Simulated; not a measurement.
This script for a scan of one input key of RbCd₄As₃, space group R-3m with the Python package of the program (0.2.0) holds a mistake.

The script, `edit_rbcd4as3.py`:
```python
"""Keys set on an Input object, for RbCd4As3."""

import dft as az


def main() -> None:
    rbcd4as3 = (
        az.Lattice.from_parameters(12.583451, 12.583451, 12.583451, alpha=20.48571, beta=20.48571, gamma=20.48571)
        .atom("Rb", [0.5, 0.5, 0.5])
        .atom("Cd", [0.08647, 0.08647, 0.08647])
        .atom("Cd", [0.91353, 0.91353, 0.91353])
        .atom("Cd", [0.302419, 0.302419, 0.302419])
        .atom("Cd", [0.697581, 0.697581, 0.697581])
        .atom("As", [0.231, 0.231, 0.231])
        .atom("As", [0.769, 0.769, 0.769])
        .atom("As", [0.0, 0.0, 0.0])
    )

    job = (
        rbcd4as3.calculation()
        .functional("pbesol")
        .pseudopotentials("paw")
        .basis(420)
        .kpoints(6, 6, 6)
        .occupations("fixed")
        .band_table()
    )
    typed = job.input()
    rows = []
    for value in [0.0001, 1e-06, 1e-08]:
        edited = typed.set(az.key.scf.convergence.dr2_threshold, value)
        r = az.Session.from_dict(edited).plan().execute().report
        rows.append((value, r["free_energy_ev"], r["n_iterations"], len(r["eigenvalues_ev"][0]) if "eigenvalues_ev" in r else 0))
    lines = [",".join(["threshold eV", "F eV", "iterations", "bands listed"])] + [",".join(f"{v:.4f}" if isinstance(v, float) else str(v) for v in row) for row in rows]
    print("\n".join(lines))
    with open("edit.csv", "w") as handle:
        handle.write("\n".join(lines) + "\n")
    print(edited.to_yaml())


if __name__ == "__main__":
    main()
```

```console
$ python edit_rbcd4as3.py
RunWarning: iter 1: σ=0 fill of 67 bands saw a band overlap (occupied 9.4708 eV > unoccupied 9.3636 eV) — on an unconverged iterate often a transient of an unconverged empty band; one that stands at the close is told there (band_overlap_at_count); if the run [...]
RunWarning: a fill by count may have filled part of one level: at k-index 26 the highest filled band, 9.315546 eV, and the lowest empty band, 9.315546 eV, stand 6.359e-13 eV apart, within the solve's uncertainty, 1.000e-2 eV. If they are one level, whatever [...]
RunWarning: the bands overlap at the fill by count (67 filled at each k-point of a channel): the highest filled level, 9.393883 eV at k-index 0, stands 0.1189 eV over the lowest empty one, 9.275030 eV at k-index 31, so that a fill of the lowest levels lies [...]
threshold eV,F eV,iterations,bands listed
0.0001,-50393.9717,6,81
0.0000,-50393.9717,7,81
0.0000,-50393.9717,9,81
crystal:
  lattice:
    a: 12.583451
    b: 12.583451
    c: 12.583451
    alpha: 20.48571
    beta: 20.48571
    gamma: 20.48571
  atoms:
    - { symbol: Rb, position: [0.5, 0.5, 0.5] }
    - { symbol: Cd, position: [0.08647, 0.08647, 0.08647] }
    - { symbol: Cd, position: [0.91353, 0.91353, 0.91353] }
    - { symbol: Cd, position: [0.302419, 0.302419, 0.302419] }
    - { symbol: Cd, position: [0.697581, 0.697581, 0.697581] }
    - { symbol: As, position: [0.231, 0.231, 0.231] }
    - { symbol: As, position: [0.769, 0.769, 0.769] }
    - { symbol: As, position: [0.0, 0.0, 0.0] }
basis:
  ecutwfc: 420.0
kpoints:
  mp_grid:
    grid: [6, 6, 6]
hamiltonian:
  xc: pbesol
  pseudopotentials:
    kind: paw
scf:
  occupations:
    method: fixed
  convergence:
    dr2_threshold: 1.0e-08
output:
  eigenvalues: true
```
(Warnings from the package without file and line, shortened, repeats left out.)

The script ran to its end, but the result can't be trusted. Why?

The fault: fixed occupations, though the bands overlap at this level of theory. Mended:

```diff
--- before
+++ after
@@ -24,3 +24,3 @@
         .kpoints(6, 6, 6)
-        .occupations("fixed")
+        .occupations("fermi_dirac", width=0.1)
         .band_table()
```

After the fix:

`python edit_rbcd4as3.py` gives:
```text
threshold eV,F eV,iterations,bands listed
0.0001,-50393.9830,6,81
0.0000,-50393.9831,7,81
0.0000,-50393.9831,8,81
crystal:
  lattice:
    a: 12.583451
    b: 12.583451
    c: 12.583451
    alpha: 20.48571
    beta: 20.48571
    gamma: 20.48571
  atoms:
    - { symbol: Rb, position: [0.5, 0.5, 0.5] }
    - { symbol: Cd, position: [0.08647, 0.08647, 0.08647] }
    - { symbol: Cd, position: [0.91353, 0.91353, 0.91353] }
    - { symbol: Cd, position: [0.302419, 0.302419, 0.302419] }
    - { symbol: Cd, position: [0.697581, 0.697581, 0.697581] }
    - { symbol: As, position: [0.231, 0.231, 0.231] }
    - { symbol: As, position: [0.769, 0.769, 0.769] }
    - { symbol: As, position: [0.0, 0.0, 0.0] }
basis:
  ecutwfc: 420.0
kpoints:
  mp_grid:
    grid: [6, 6, 6]
hamiltonian:
  xc: pbesol
  pseudopotentials:
    kind: paw
scf:
  occupations:
    method: fermi_dirac
    width: 0.1
  convergence:
    dr2_threshold: 1.0e-08
output:
  eigenvalues: true
```

Total energies depend on the potentials; only differences at equal settings carry meaning. A total without «per atom» is that of the whole cell that was run. For a metal this k-point mesh is coarse: on a finer one energies can move by several to tens of meV an atom and pressures by half a GPa or more, differences at one mesh by less. The starting cell is as deposited in a crystallographic database; the results hold for this polymorph, which needn't be the stable one. It ran for 65 s on 1 thread of Arm Neoverse V2, with other jobs on the host, peak memory 0.74 GiB.
